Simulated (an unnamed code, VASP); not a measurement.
Given: the input of a run of VASP 6.6.1 on Pd.

File INCAR:

```
ALGO = Normal
EDIFF = 1E-6
EDIFFG = -0.01
ENCUT = 600
GGA = PE
IBRION = 2
ISIF = 3
ISMEAR = -1
IVDW = 13
LASPH = True
LCHARG = False
LREAL = False
LWAVE = False
NELM = 80
NSW = 60
PREC = Accurate
SIGMA = 0.05
```

Contents of KPOINTS:

```
k-points
0
Gamma
  11 11 6
```

The input POSCAR:

```
Pd
1.0
    2.7836650458      0.0000000000      0.0000000000
   -1.3918325229      2.4107246453      0.0000000000
    0.0000000000      0.0000000000      4.6288930000
Pd
2
Direct
    0.3333333333      0.6666666667      0.2500000000
    0.6666666667      0.3333333333      0.7500000000
```

Potentials or basis: VASP PAW PBE potentials, release 64 (Pd).

Run with:

```console
$ cat potpaw_PBE.64/Pd/POTCAR > POTCAR
$ mpirun -np 1 vasp_std > vasp.out
```

Problem. Translate it to the unnamed code. Potentials there: unnamed-code PAW.

Solution. As run (the cutoff follows the program's own potentials):

Contents of input.yaml:

```yaml
crystal:
  lattice:
    - [2.7836650458, 0.0, 0.0]
    - [-1.3918325229, 2.4107246453, 0.0]
    - [0.0, 0.0, 4.628893]
  atoms:
    - { symbol: Pd, position: [0.3333333333, 0.6666666667, 0.25] }
    - { symbol: Pd, position: [0.6666666667, 0.3333333333, 0.75] }
hamiltonian:
  xc: pbe
  pseudopotentials: { kind: paw }
  dispersion: d4
kpoints:
  mp_grid: { grid: [11, 11, 6] }
scf:
  occupations: { method: fermi_dirac, width: 0.05 }
output:
  forces: true
  stress: true
  eigenvalues: true
relax:
  f_tol: 0.01
  max_steps: 40
  cell: { stress_tol: 0.05 }
```

Potentials or basis: unnamed-code PAW.

Run with:

```console
$ dft run input.yaml --threads 2 --pin off --max-ram 5632MiB --backend cpu --events-out ev --progress --plain --runs-dir out
```

Both were run:

|  | VASP | unnamed code | unnamed code less VASP |
| --- | --- | --- | --- |
| gap on the k mesh at the Fermi level, each at its own relaxed structure (eV) | none | none | - |
| relaxed volume (Å³/atom) | 14.96 | 14.98 | +0.021 |
| relaxed cell length with the largest relative difference (Å) | 4.575 | 4.582 | +0.0069 |
| energy change over the relaxation (meV/atom) | -12 | -11 | +1.2 |

A gap of «none» marks a metal or a gap that the smearing closes. The two sets of potentials don't hold the same shells in valence.

Caveats: pairwise dispersion overbinds metals, which lowers pressure and volume; the plane-wave basis is chosen anew once the cell has moved, so the energies of steps on either side of that aren't comparable (unnamed code).

Run times:

- unnamed code: 6 s of wall time on 2 threads of an Intel Xeon Platinum 8488C (Sapphire Rapids), started by `dft run input.yaml --threads 2 --pin off --max-ram 5632MiB --backend cpu --events-out ev --progress --plain --runs-dir out`.

Each run was timed once on a shared host, so it is rough. The unnamed code's time covers its whole relaxation, of 7 steps. The unnamed code was a development build.
